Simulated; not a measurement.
A 6-atom cell of YOBr (P4/nmm) from a materials database at its r2SCAN+rVV10 geometry, run in a plane-wave code at 4 levels of theory. Calculated for a static, non-magnetic cell.

The LDA input:
```yaml
crystal:
  lattice:
    - [3.8330730179, 0.0, 0.0]
    - [0.0, 3.8330730179, 0.0]
    - [0.0, 0.0, 8.2057941765]
  atoms:
    - { symbol: "Y", position: [0.0, 0.5, 0.1371909379] }
    - { symbol: "Y", position: [0.5, 0.0, 0.8628090621] }
    - { symbol: Br, position: [0.0, 0.5, 0.6645507131] }
    - { symbol: Br, position: [0.5, 0.0, 0.3354492869] }
    - { symbol: O, position: [0.0, 0.0, 0.0] }
    - { symbol: O, position: [0.5, 0.5, 0.0] }
kpoints:
  mp_grid: { grid: [6, 6, 4] }
  band_path:
    path:
      - [0.0, 0.0, 0.0]
      - [0.0, 0.5, 0.0]
      - [0.5, 0.5, 0.0]
      - [0.0, 0.0, 0.5]
      - [0.0, 0.5, 0.5]
      - [0.5, 0.5, 0.5]
    npoints: 1
hamiltonian:
  xc: lda
scf:
  occupations: { method: fixed }
  n_extra_bands: 5
output:
  forces: true
  stress: true
  eigenvalues: true
```

Main results, then, where recorded, the levels near the gap in eV from the Fermi energy (columns number the bands from 0), one row a point of the path (Γ, X, M, Z, R, A):
```
Crystal: 6 atoms, lattice volume = 120.563 Å³
Symmetry: 16 space group operations
Space group: P4/nmm (ITA 129)
```
```
Basis set: ecut = 420 eV, 2363 PW (Γ)
k-points: 30 of 144
SCF converged after 6 iterations
Free energy (F): -14002.437327 eV
Fermi energy:    6.246205 eV
--- Forces (eV/Å), atoms counted from 1 ---
  atom   1  Y       0.00000      0.00000    -0.41100
  atom   2  Y       0.00000      0.00000      0.41100
  atom   3  Br      0.00000      0.00000      0.16169
  atom   4  Br      0.00000      0.00000    -0.16169
  atom   5  O       0.00000      0.00000      0.00000
  atom   6  O       0.00000      0.00000      0.00000
--- Stress (GPa, compression-positive) ---
       -4.477372       0.000000       0.000000
        0.000000      -4.477372       0.000000
        0.000000       0.000000      -3.211457
  P = ⅓ Tr σ = -4.0554 GPa (-40.554 kbar)
```
```tsv
band_20	band_21	band_22	band_23	band_24	band_25	band_26
-0.985	-0.124	-0.124	0.000	4.146	4.321	4.848
-0.937	-0.937	-0.582	-0.582	5.061	5.061	5.276
-1.030	-1.030	-0.953	-0.953	4.569	4.569	5.882
-0.557	-0.557	-0.391	-0.391	4.475	4.532	4.989
-0.666	-0.666	-0.570	-0.570	5.021	5.021	5.529
-1.030	-1.030	-0.866	-0.866	4.868	4.868	5.783
```

The LDA gap is direct at Γ: 4.15 eV.

PBE+SOC. Against the first input these blocks differ (the band path and keys that only write files left aside):
```yaml
hamiltonian:
  xc: pbe
scf:
  occupations: { method: fixed }
  n_extra_bands: 10
magnetization:
  noncollinear: true
  spin_orbit: true
```

```
Basis set: ecut = 420 eV, 2363 PW (Γ)
k-points: 30 of 144
SCF converged after 9 iterations
Free energy (F): -14413.311244 eV
Fermi energy:    6.650974 eV
--- Forces (eV/Å), atoms counted from 1 ---
  atom   1  Y       0.00000      0.00000      0.07504
  atom   2  Y       0.00000      0.00000    -0.07504
  atom   3  Br      0.00000      0.00000    -0.05843
  atom   4  Br      0.00000      0.00000      0.05843
  atom   5  O       0.00000      0.00000      0.00000
  atom   6  O       0.00000      0.00000      0.00000
--- Stress (GPa, compression-positive) ---
        2.323223       0.000000       0.000000
        0.000000       2.323223       0.000000
        0.000000       0.000000       2.528427
  P = ⅓ Tr σ = 2.3916 GPa (23.916 kbar)
```
```tsv
band_40	band_41	band_42	band_43	band_44	band_45	band_46	band_47	band_48	band_49	band_50	band_51	band_52	band_53
-0.931	-0.931	-0.443	-0.443	-0.091	-0.091	0.000	0.000	4.282	4.282	4.518	4.518	4.876	4.876
-1.057	-1.057	-1.057	-1.057	-0.644	-0.644	-0.644	-0.644	5.121	5.121	5.121	5.121	5.337	5.337
-1.067	-1.067	-1.067	-1.067	-1.012	-1.012	-1.012	-1.012	4.665	4.665	4.665	4.665	5.904	5.904
-0.738	-0.738	-0.530	-0.530	-0.504	-0.504	-0.371	-0.371	4.637	4.637	4.648	4.648	5.023	5.023
-0.861	-0.861	-0.861	-0.861	-0.576	-0.576	-0.576	-0.576	5.092	5.092	5.092	5.092	5.577	5.577
-1.066	-1.066	-1.066	-1.066	-0.939	-0.939	-0.939	-0.939	4.977	4.977	4.977	4.977	5.846	5.846
```

With PBE+SOC the gap is 4.28 eV and direct, at Γ. The mean pressure at these positions is +2.39 GPa, compression counted positive.

r2SCAN. Against the first input these blocks differ (the band path and keys that only write files left aside):
```yaml
hamiltonian:
  xc: r2scan
```

```
Basis set: ecut = 500 eV, 3037 PW (Γ)
k-points: 30 of 144
SCF converged after 7 iterations
Free energy (F): -14456.544495 eV
Fermi energy:    6.207359 eV
--- Forces (eV/Å), atoms counted from 1 ---
  atom   1  Y       0.00000      0.00000    -0.00342
  atom   2  Y       0.00000      0.00000      0.00342
  atom   3  Br      0.00000      0.00000      0.00149
  atom   4  Br      0.00000      0.00000    -0.00149
  atom   5  O       0.00000      0.00000      0.00000
  atom   6  O       0.00000      0.00000      0.00000
--- Stress (GPa, compression-positive) ---
        1.031788       0.000000       0.000000
        0.000000       1.031788       0.000000
        0.000000       0.000000       1.101027
  P = ⅓ Tr σ = 1.0549 GPa (10.549 kbar)
```
```tsv
band_20	band_21	band_22	band_23	band_24	band_25	band_26
-1.025	-0.124	-0.124	0.000	4.955	5.337	5.572
-0.928	-0.928	-0.616	-0.616	5.854	5.854	5.993
-0.960	-0.960	-0.945	-0.945	5.297	5.297	6.620
-0.599	-0.599	-0.365	-0.365	5.302	5.400	5.729
-0.671	-0.671	-0.604	-0.604	5.833	5.833	6.238
-0.960	-0.960	-0.870	-0.870	5.626	5.626	6.581
```

The r2SCAN gap is direct at Γ: 4.96 eV. The mean pressure is +1.05 GPa (compression positive), so r2SCAN would enlarge the cell's volume.

HSE06. Against the first input these blocks differ (the band path and keys that only write files left aside):
```yaml
kpoints:
  mp_grid: { grid: [4, 4, 2] }
hamiltonian:
  xc: hse06
```

```
Basis set: ecut = 420 eV, 2363 PW (Γ)
k-points: 12 of 32
Exchange kernel: α = 0.2500, screened, ω = 0.2079 Å⁻¹, Wigner–Seitz truncation, v(0) = 1032.5927 eV·Å³, q-mesh 4×4×2
hybrid outer 1: dexx = +2.361e-2 eV, tail = 3.29e-5 eV
hybrid outer 2: dexx = +5.579e-7 eV, tail = 1.35e-8 eV, Δε = 1.01e-3 eV, ΔF = 9.01e-4 eV/Å
hybrid SCF converged: 2 outer / 12 inner (+2 warm-up)
Free energy (F): -14420.085629 eV
Fermi energy:    5.706976 eV
--- Forces (eV/Å), atoms counted from 1 ---
  atom   1  Y       0.00000      0.00000    -0.24209
  atom   2  Y       0.00000      0.00000      0.24209
  atom   3  Br      0.00000      0.00000      0.02355
  atom   4  Br      0.00000      0.00000    -0.02355
  atom   5  O       0.00000      0.00000      0.00000
  atom   6  O       0.00000      0.00000      0.00000
--- Stress (GPa, compression-positive) ---
        0.431162       0.000000       0.000000
        0.000000       0.431162       0.000000
        0.000000       0.000000       0.757632
  P = ⅓ Tr σ = 0.5400 GPa (5.400 kbar)
```
```tsv
band_20	band_21	band_22	band_23	band_24	band_25	band_26
-1.009	-0.154	-0.154	0.000	5.632	5.893	6.262
-0.983	-0.983	-0.578	-0.578	6.582	6.582	6.880
-1.191	-1.191	-0.987	-0.987	6.078	6.078	7.417
-0.558	-0.558	-0.459	-0.459	6.019	6.055	6.443
-0.702	-0.702	-0.567	-0.567	6.525	6.525	7.183
-1.191	-1.191	-0.915	-0.915	6.364	6.364	7.428
```

With HSE06 the gap is 5.63 eV and direct, at Γ. With the atoms held, the mean pressure is +0.5 GPa (compression positive). (The program warns that its thresholds are loose for a hybrid's stress.)

The hybrids run on coarser meshes, which limits their stresses and small splittings of levels.

Totals of different functionals, or with and without spin-orbit coupling, can't be compared.

Only the levels marked +SOC include spin-orbit coupling.

Run times: 7 timed runs behind this (inputs of 6 atoms) needed 2.5 to 38 s of wall time each (median 19 s), on 4 threads of Arm Neoverse V1. For example: LDA single point, 2.5 s; PBE band structure, 4.3 s; r2SCAN single point, 5.5 s; r2SCAN+rVV10 relaxation, 22 s; HSE06 single point, 38 s. Launch command: `dft run input.yaml --threads 4 --pin off --max-ram 5529MiB --backend cpu --events-out ev --progress --plain --runs-dir out`. This isn't a like-for-like benchmark. The hosts were shared, so the times are rough. The program was a development build.
